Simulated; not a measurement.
**How the functional moves the response of CsBr (Pm-3m) (PBEsol, r²SCAN)**

```
CELL_PARAMETERS angstrom
4.24017 0.00000 0.00000
0.00000 4.24017 0.00000
0.00000 0.00000 4.24017
ATOMIC_POSITIONS crystal
Cs 0.00000 0.00000 0.00000
Br 0.50000 0.50000 0.50000
```

This cell (38.12 Å³ an atom) was relaxed by PAW under PBEsol, and each functional gets its own cell relaxed so. Quantity: Kohn-Sham band edges (generalised Kohn-Sham for r²SCAN; the gap between refined extrema, the direct gap on the fine mesh).

Runs: (1) PBEsol, all-electron LAPW, scalar-relativistic; k mesh 6×6×6, fixed occupations, basis error target 1 meV/atom. (2) r²SCAN, all-electron LAPW, scalar-relativistic; k mesh 6×6×6, fixed occupations, basis error target 1 meV/atom.

Under PBEsol: gap = 4.45 eV, least direct gap = 4.45 eV, electron conductivity mass = 0.293 mₑ, ε∞ without local fields (PAW) = 3.51.

Problem. Which way does r²SCAN move the volume, and by how much?

Solution. a = 4.323 Å, 40.38 Å³ an atom: 5.9 % larger.

Problem. What does r²SCAN give for these quantities?

Solution. 

```csv
quantity,PBEsol,r²SCAN,change
gap,4.45 eV,5.19 eV,+17 %
least direct gap,4.45 eV,5.19 eV,+17 %
electron conductivity mass,0.293 mₑ,0.319 mₑ,+9 %
ε∞ without local fields (PAW),3.51,3.05,-13 %
```

Known limits: no spin-orbit coupling on heavy atoms; semilocal gaps are low, and light masses and ε∞ follow the gap.

Time and hardware: 6 timed runs behind this (inputs of 2 atoms) needed 6.4 to 43 s of wall time each (median 34 s), on one thread of Arm Neoverse V2 or Intel Xeon 6975P-C (Granite Rapids). Among them: PBEsol band structure (2 runs), 35 to 37 s each; r2SCAN band structure (2 runs), 34 to 43 s each. The times give a sense of scale, and aren't a controlled comparison. The hosts were shared, so the times are rough. The program was a development build.
